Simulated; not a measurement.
Relax this structure to zero stress and force, keeping its symmetry:

```cif
data_structure
_symmetry_space_group_name_H-M 'Fm-3m'
_symmetry_Int_Tables_number 225
_cell_length_a 5.9800
_cell_length_b 5.9800
_cell_length_c 5.9800
_cell_angle_alpha 90.000
_cell_angle_beta 90.000
_cell_angle_gamma 90.000
_cell_volume 213.85
loop_
_atom_site_label
_atom_site_type_symbol
_atom_site_symmetry_multiplicity
_atom_site_Wyckoff_symbol
_atom_site_fract_x
_atom_site_fract_y
_atom_site_fract_z
_atom_site_occupancy
Ni1 Ni 4 b 0.50000 0.00000 0.00000 1
Ni2 Ni 8 c 0.25000 0.75000 0.75000 1
Sn1 Sn 4 a 0.00000 0.00000 0.00000 1
```

Method: DFT PBE, scalar-relativistic, plane waves, PAW.

Cutoff 420 eV; k points 12×12×12 on the computed 4-atom cell (Γ-centred); Gaussian smearing, width 0.10 eV; no spin polarisation.

What does it relax to?

The volume falls by 0.28 Å³/atom to 13.09 Å³/atom, and the energy falls by 2.9 meV/atom. Final structure:
```
CELL_PARAMETERS angstrom
0.00000 2.96897 2.96897
2.96897 0.00000 2.96897
2.96897 2.96897 0.00000
ATOMIC_POSITIONS crystal
Ni 0.50000 0.50000 0.50000
Ni 0.25000 0.25000 0.25000
Ni 0.75000 0.75000 0.75000
Sn 0.00000 0.00000 0.00000
```

Course of the relaxation (steps run on the plane waves of an earlier cell, and the basis is chosen afresh near the end, so energy and pressure can step there; trial steps that raised the energy were taken back; energies are free energies):

```tsv
step	E − E_final (meV/atom)	P (GPa)	V (Å³/atom)
1	2.9	-3.26	13.37
2	-0.2	-0.24	13.11
3	-0.2	0.01	13.09
4	0.0	0.03	13.09
```

Time and hardware: a run of the PBE cell relaxation behind this (4 atoms in its input) took 11 s of wall time on 2 threads of Intel Xeon Platinum 8488C (Sapphire Rapids), with a peak memory of 0.52 GiB. Launch command: `dft run input.yaml --threads 2 --pin off --max-ram 5120MiB --backend cpu --events-out ev --progress --plain --runs-dir out`. The host was shared with other jobs. The program was a development build.
